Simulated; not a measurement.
# P3Pb5ClO12 — quadrupolar parameters

The cell is a COD entry, its atoms then relaxed with PBE in this cell.

```yaml
crystal:
  lattice:
    - [9.97640, 0.00000, 0.00000]
    - [-4.98820, 8.63982, 0.00000]
    - [0.00000, 0.00000, 7.35110]
  atoms:
    - { symbol: P, position: [0.40704, 0.37550, 0.25000] }
    - { symbol: P, position: [0.03154, 0.40704, 0.75000] }
    - { symbol: P, position: [0.62450, 0.03154, 0.25000] }
    - { symbol: P, position: [0.59296, 0.62450, 0.75000] }
    - { symbol: P, position: [0.96846, 0.59296, 0.25000] }
    - { symbol: P, position: [0.37550, 0.96846, 0.75000] }
    - { symbol: Pb, position: [0.33333, 0.66667, 0.00311] }
    - { symbol: Pb, position: [0.66667, 0.33333, 0.50311] }
    - { symbol: Pb, position: [0.66667, 0.33333, 0.99689] }
    - { symbol: Pb, position: [0.33333, 0.66667, 0.49689] }
    - { symbol: Pb, position: [0.25106, 0.00382, 0.25000] }
    - { symbol: Pb, position: [0.24724, 0.25106, 0.75000] }
    - { symbol: Pb, position: [0.99618, 0.24724, 0.25000] }
    - { symbol: Pb, position: [0.74894, 0.99618, 0.75000] }
    - { symbol: Pb, position: [0.75276, 0.74894, 0.25000] }
    - { symbol: Pb, position: [0.00382, 0.75276, 0.75000] }
    - { symbol: Cl, position: [0.00000, 0.00000, 0.00000] }
    - { symbol: Cl, position: [0.00000, 0.00000, 0.50000] }
    - { symbol: O, position: [0.33539, 0.48210, 0.25000] }
    - { symbol: O, position: [0.85330, 0.33539, 0.75000] }
    - { symbol: O, position: [0.51790, 0.85330, 0.25000] }
    - { symbol: O, position: [0.66461, 0.51790, 0.75000] }
    - { symbol: O, position: [0.14670, 0.66461, 0.25000] }
    - { symbol: O, position: [0.48210, 0.14670, 0.75000] }
    - { symbol: O, position: [0.58892, 0.47446, 0.25000] }
    - { symbol: O, position: [0.11445, 0.58892, 0.75000] }
    - { symbol: O, position: [0.52554, 0.11445, 0.25000] }
    - { symbol: O, position: [0.41108, 0.52554, 0.75000] }
    - { symbol: O, position: [0.88555, 0.41108, 0.25000] }
    - { symbol: O, position: [0.47446, 0.88555, 0.75000] }
    - { symbol: O, position: [0.35883, 0.26919, 0.07906] }
    - { symbol: O, position: [0.08964, 0.35883, 0.57906] }
    - { symbol: O, position: [0.73081, 0.08964, 0.07906] }
    - { symbol: O, position: [0.64117, 0.73081, 0.57906] }
    - { symbol: O, position: [0.91036, 0.64117, 0.07906] }
    - { symbol: O, position: [0.26919, 0.91036, 0.57906] }
    - { symbol: O, position: [0.64117, 0.73081, 0.92094] }
    - { symbol: O, position: [0.91036, 0.64117, 0.42094] }
    - { symbol: O, position: [0.26919, 0.91036, 0.92094] }
    - { symbol: O, position: [0.35883, 0.26919, 0.42094] }
    - { symbol: O, position: [0.08964, 0.35883, 0.92094] }
    - { symbol: O, position: [0.73081, 0.08964, 0.42094] }
```

Sites (sets of like atoms) are named by element and the number of their first atom in this list.

Computed with an electronic-structure code: DFT, PBE, plane waves and PAW, scalar-relativistic, 420 eV cutoff, Γ-centred 3×3×3 k-points, Fermi–Dirac smearing 0.02 eV.

C_Q = eQV_zz/h, which is 24.18 MHz for Q = 1 b and V_zz = 10²¹ V/m²; η = (V_xx − V_yy)/V_zz. Directions are in the Cartesian axes of the cell vectors above, for the atom listed; none is given where the gradient is under 0.02 or η is above 0.95.

Task: Give the quadrupolar parameters of the distinct sites.

Result: 

```json
{"site": "P", "first atom": "1", "first shell": "4 O at 1.55–1.57 Å", "V_zz (10²¹ V/m²)": "1.13", "η": "0.39", "direction of V_zz (x, y, z)": "0.80 0.60 0.00"}
{"site": "Pb7", "first atom": "7", "first shell": "9 O at 2.59–2.87 Å", "V_zz (10²¹ V/m²)": "-5.20", "η": "0.00", "direction of V_zz (x, y, z)": "0.00 0.00 1.00"}
{"site": "Pb11", "first atom": "11", "first shell": "6 O at 2.39–3.00 Å, 2 Cl at 3.09 Å", "V_zz (10²¹ V/m²)": "-12.39", "η": "0.71", "direction of V_zz (x, y, z)": "0.87 0.50 0.00"}
{"site": "Cl", "first atom": "17", "first shell": "6 Pb at 3.09 Å", "V_zz (10²¹ V/m²)": "2.60", "η": "0.00", "direction of V_zz (x, y, z)": "0.00 0.00 1.00"}
{"site": "O19", "first atom": "19", "first shell": "1 P at 1.55 Å; also 3 Pb at 2.59–3.00 Å", "V_zz (10²¹ V/m²)": "8.52", "η": "0.07", "direction of V_zz (x, y, z)": "0.78 -0.63 0.00"}
{"site": "O25", "first atom": "25", "first shell": "1 P at 1.57 Å; also 3 Pb at 2.39–2.67 Å", "V_zz (10²¹ V/m²)": "7.77", "η": "0.42", "direction of V_zz (x, y, z)": "0.82 0.57 0.00"}
{"site": "O31", "first atom": "31", "first shell": "1 P at 1.56 Å; also 3 Pb at 2.63–2.87 Å", "V_zz (10²¹ V/m²)": "7.84", "η": "0.22", "direction of V_zz (x, y, z)": "-0.06 0.60 0.80"}
```

An axis of threefold or higher order runs through Pb7 and Cl, so V_zz lies along it and η is zero. At O19, O25 and O31 V_zz points along its bond to P (within 3°) in each case. At Pb11 V_zz points along its shortest bond, to O (within 7°).

Spin–orbit coupling is left out, which by the program's warning shifts gradients at and beside heavy atoms such as Pb by some per cent, and by up to a factor of two.

The relaxation (8 steps) took 9.4 min of wall time (9.4 min of CPU time) and 1.5 GiB at its peak, on 1 thread of Arm Neoverse V1 (aarch64; 8 cores open to the job, memory cap 3.0 GiB, no GPU), a shared host with a load of 0.8 a core.
